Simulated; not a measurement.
Runs of the program on Mn3Si. The structure is cubic, space group Fm-3m (No. 225). The conventional cell has a = 5.722 Å, b = 5.722 Å, c = 5.722 Å, α = 90.00°, β = 90.00°, γ = 90.00°. Around Mn (site symmetry -43m) lie 4 Mn at 2.48 Å and 4 Si at 2.48 Å. Mn (site symmetry m-3m) is surrounded by 8 Mn at 2.48 Å. Si (site symmetry m-3m) has 8 Mn at 2.48 Å as nearest neighbours.

```csv
task,level,cell,k mesh,cutoff (eV),points for each segment of the path,mesh quality,gap on the mesh (eV),pressure (GPa),moment (μB),relaxed volume (Å³/atom)
single point,PBE0,as given,4 × 4 × 4,420,-,coarse,none,-,3.00,-
relaxation of cell and atoms,BLYP+D3(BJ),relaxed,8 × 8 × 8,420,-,not flagged,-,0.0,1.05,10.90
single point,r2SCAN50,as given,4 × 4 × 4,500,-,coarse,none,-,7.09,-
relaxation of cell and atoms,PBEsol+D3(BJ),relaxed,8 × 8 × 8,420,-,not flagged,none,0.0,(b),(a)
band structure,HSE03,as given,4 × 4 × 4,420,4,coarse,none,-,7.09,-
```

Alike in all rows: potentials or basis built-in PAW; spin collinear, ferromagnetic start; smearing fermi-dirac 0.05 eV.

Question: Fill in the values left out.

Answer: (a) 10.49; (b) 1.18.

Caveats: some runs use coarse meshes; the PAW data sets come from PBE, with cores solved anew for the run's functional, which leaves a small shift of forces and pressure; the magnetic or orbital state may not be the lowest (some runs); the plane-wave basis is chosen anew once the cell has moved, so the energies of steps on either side of that aren't comparable (some runs); the potentials were made for another functional, which shifts forces and pressure (some runs); the volume moved by -10 % from the deposited cell, more than functionals usually miss (some runs); pairwise dispersion overbinds metals, which lowers pressure and volume (some runs).

A k mesh can miss the band edges.

A gap of «none» marks a metal or a gap under the smearing width.

Not every run made on this cell is shown here.

Wall time of the runs with 4 atoms in the input: BLYP+D3(BJ) cell relaxation, 8.1 s; PBEsol+D3(BJ) cell relaxation, 22 s; r2SCAN50 single point, 79 s; PBE0 single point, 1.8 min; HSE03 band structure, 6.9 min. They ran on 2 threads of various AMD EPYC, Arm Neoverse and Intel Xeon processors. Launch command: `dft run input.yaml --threads 2 --pin off --max-ram 5632MiB --backend cpu --events-out ev --progress --plain --runs-dir out`. The times give a sense of scale, and aren't a controlled comparison. The hosts were shared with other jobs. The program was a development build.
